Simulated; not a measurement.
K₂Sn₂O₃: pressure and gap against volume

A database entry relaxed whole under r2SCAN (R-3m):

```
K Sn O
1.0
     3.00582    1.73541    4.75382
    -3.00582    1.73541    4.75382
     0.00000   -3.47082    4.75382
K Sn O
2 2 3
Direct
  0.00000 0.00000 0.00000
  0.50000 0.50000 0.50000
  0.24162 0.24162 0.24162
  0.75838 0.75838 0.75838
  0.00000 0.00000 0.50000
  0.50000 0.00000 0.00000
  0.00000 0.50000 0.00000
```

The cell was scaled uniformly, its shape held, and the atoms relaxed at each volume with plane-wave PAW DFT (r2SCAN, 500 eV, 6×6×6 Γ-centred mesh, fermi-dirac occupations of width 0.020 eV; no spin, no spin-orbit coupling). One row is withheld.

```tsv
volume (Å³/atom)	energy over the lowest (meV/atom)	pressure (GPa)	gap over mesh and path (eV)
19.980	9.2	2.45	1.148
20.405	4.0	1.55	1.220
20.830	?	?	?
21.255	0.0	0.00	1.351
21.680	0.9	-0.66	1.409
22.105	3.4	-1.25	1.463
22.530	7.5	-1.79	1.513
```

Q: Fit the pressures of the other rows to the third-order Birch-Murnaghan form.

A: With f = [(V₀/V)^(2/3) − 1]/2 and P = 3B₀f(1 + 2f)^(5/2)[1 + 3(B₀′ − 4)f/2], least squares gives V₀ = 21.26 Å³ an atom, B₀ = 34.7 GPa and B₀′ = 4.2; the rows miss the fit by less than 0.01 GPa. The slope of the energies differs from these pressures by less than 0.05 GPa.

Q: How does the gap move with volume?

A: A parabola in ln(V/V₀) through the other rows has the slope dE_g/d ln V = +3.0 eV at V₀, so by B₀ the gap moves by -87 meV a GPa at this fixed shape: it narrows under pressure.

Q: What does the withheld row hold?

A: The fit gives 0.73 GPa at 20.830 Å³; the run gave 0.73 GPa and 1.0 meV an atom. Its gap is 1.288 eV, against 1.288 eV from the parabola.

Caveats: the shape of the cell was held, so B₀ is an upper bound where the axes differ in stiffness; 0 K, fixed nuclei; the symmetry was kept, and this need not be the phase that is stable at 0 K; one mesh for all volumes; the slope of the gap can be off by tens of per cent, more where shallow d levels or spin-orbit coupling act on the edges; pressure is positive in compression.

Time and hardware: 8 timed runs behind this (inputs of 7 atoms) took 37 to 66 s of wall time each (median 56 s), on 2 threads of Arm Neoverse V2. Launch command: `dft run input.yaml --threads 2 --pin off --max-ram 5632MiB --backend cpu --events-out ev --progress --plain --runs-dir out`. The hosts were shared, so the times are rough. The program was a development build.
